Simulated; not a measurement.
HgF₂: parities and Z2 indices — the program, plane waves and PAW

Space group Fm-3m (No. 225), 3 atoms in the cell of the first input below: a = 3.917 Å, b = 3.917 Å, c = 3.917 Å, α = 60.00°, β = 60.00°, γ = 60.00°.

The structure is a measured one, not always of the ambient phase, taken without relaxation (pressure -0.1 GPa with this functional, without spin–orbit coupling). Functional: PBEsol.

Input:

```yaml
crystal:
  lattice:
    - [0.0, 2.7700007385, 2.7700007385]
    - [2.7700007385, 0.0, 2.7700007385]
    - [2.7700007385, 2.7700007385, 0.0]
  atoms:
    - { symbol: Hg, position: [0.0, 0.0, 0.0] }
    - { symbol: F, position: [0.25, 0.25, 0.25] }
    - { symbol: F, position: [0.75, 0.75, 0.75] }
basis:
  ecutwfc: 420
  ecutrho_ratio: 4
kpoints:
  mp_grid: { grid: [6, 6, 6] }
hamiltonian:
  xc: pbesol
scf:
  occupations: { method: gaussian, width: 0.05 }
output:
  forces: true
  stress: true
  eigenvalues: true
  populations: true
  topological_invariants: true
magnetization:
  noncollinear: true
  spin_orbit: true
```

```bash
dft run input.yaml --threads 4 --pin off --max-ram 9216MiB --backend cpu --events-out ev --progress --plain --runs-dir out
```

Time: 29 s on 4 threads of Intel(R) Xeon(R) Platinum 8259CL CPU @ 2.50GHz (Skylake/Cascade Lake) (shared host), peak memory 0.76 GiB.

Without spin–orbit coupling the gap on a 10×10×10 mesh is 0.80 eV. With it, in a separate run (self-consistent on 8×8×8, bands on 14×14×14), a gap of 0.38 eV parts the filled from the empty bands (a gap on a mesh is an upper bound, as the edges may lie between its points, so gaps on unlike meshes don't measure the coupling's effect alone). The indices are those of the lowest 34 bands, and their direct separation from the next band is open.

Odd-parity bands among them at the eight time-reversal-invariant momenta (inversion centre at 0.000 0.000 0.000):

| k | odd bands |
| --- | --- |
| 0.0 0.0 0.0 | 14 |
| 0.0 0.0 0.5 | 14 |
| 0.0 0.5 0.0 | 14 |
| 0.0 0.5 0.5 | 14 |
| 0.5 0.0 0.0 | 14 |
| 0.5 0.0 0.5 | 14 |
| 0.5 0.5 0.0 | 14 |
| 0.5 0.5 0.5 | 14 |

Task: What are the Z2 indices by the rule of Fu and Kane?

Result: Each Kramers pair counts once, so δ = (−1)^(odd bands / 2): −, −, −, −, −, −, −, −. The product of all eight gives ν0, the products over the planes k_i = 1/2 the weak indices: (0;000). The Wilson-loop planes give (0;000).

Task: The cell is scaled in volume by 0.96 and 1.05 with the atoms carried along. Do the indices change?

Result: No.

```csv
volume ratio,pressure with spin–orbit coupling (GPa),smallest direct separation sampled (eV),at k,separation,Z2
0.96,4.3,0.355,0.00 0.00 0.00,open,(0;000)
1.00,-0.3,0.380,0.00 0.00 0.00,open,(0;000)
1.05,-4.6,0.409,0.00 0.00 0.00,open,(0;000)
```

Caveats: Kohn–Sham gaps are too small; Z2 indices don't see topology that rests on crystal symmetry, and an even number of inversions cancels.

HgF₂ is a trivial insulator by the strong and weak indices at all three volumes. The odd-band count is the same at every invariant momentum, as expected of an ionic solid with filled F 2p and Hg 5d shells and a nominally empty Hg 6s shell. Strong relativistic effects on mercury therefore don't by themselves produce a parity inversion here.

The smallest sampled direct separation stays at the zone centre and widens steadily on expansion, from 0.355 to 0.409 eV. Lower Hg 6s–F antibonding repulsion would by itself narrow it, so the valence edge probably falls faster. A likely reason is weaker repulsion between F 2p and the filled Hg 5d states, which share a symmetry at the zone centre in the fluorite structure. If that mixed state does form the valence edge, it is even under inversion, like Hg 6s. Exchanging the two would then leave the parity count unchanged, so the indices alone don't establish the orbital order at the gap.
